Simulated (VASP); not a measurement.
The system is LuAs.

```
CELL_PARAMETERS angstrom
0.00000 2.83819 2.83819
2.83819 0.00000 2.83819
2.83819 2.83819 0.00000
ATOMIC_POSITIONS crystal
Lu 0.50000 0.50000 0.50000
As 0.00000 0.00000 0.00000
```

The cell is a database's computed one.

* Program: VASP 6.6.1
* Task: relaxation of cell and atoms
* Functional: PBE
* Dispersion: D3(BJ)
* Potentials or basis: VASP PAW PBE potentials, release 64 (Lu, As)
* Cutoff: 600 eV
* k mesh: 8 × 8 × 8
* Occupations: fermi-dirac, width 0.05 eV
* Spin: no spin polarisation

At the start: pressure -1.8 GPa; volume 22.86 Å³/atom.

Problem. Where does the relaxation end?

Solution. Over 6 steps the energy falls by 3.6 meV/atom and the volume is 22.35 Å³/atom (-2.3 %); space group Fm-3m (No. 225, to 0.05 Å).

The path:
```tsv
step	energy change (eV)	largest force (eV/Å)	pressure (GPa)	volume (Å³)
1	0.0000	0.0000	-1.83	45.73
2	0.0082	0.0000	1.04	44.02
3	-0.0070	0.0000	0.40	44.62
4	-0.0071	0.0000	-0.11	44.81
5	-0.0071	0.0000	-0.21	44.77
6	-0.0071	0.0000	-0.02	44.69
```

Final structure:
```cif
data_structure
_symmetry_space_group_name_H-M 'P 1'
_symmetry_Int_Tables_number 1
_cell_length_a 3.9833
_cell_length_b 3.9833
_cell_length_c 3.9833
_cell_angle_alpha 60.000
_cell_angle_beta 60.000
_cell_angle_gamma 60.000
_cell_volume 44.69
loop_
_atom_site_label
_atom_site_type_symbol
_atom_site_fract_x
_atom_site_fract_y
_atom_site_fract_z
_atom_site_occupancy
Lu1 Lu 0.50000 0.50000 0.50000 1
As1 As 0.00000 0.00000 0.00000 1
```

Caveat: pairwise dispersion overbinds metals, which lowers pressure and volume.

The PBE+D3(BJ) cell relaxation behind this (2 atoms in its input) needed 7.1 min of wall time on one MPI rank of Intel Xeon Platinum 8488C (Sapphire Rapids). The command was `mpirun -np 1 vasp_std > vasp.out`. The host was shared with other jobs.
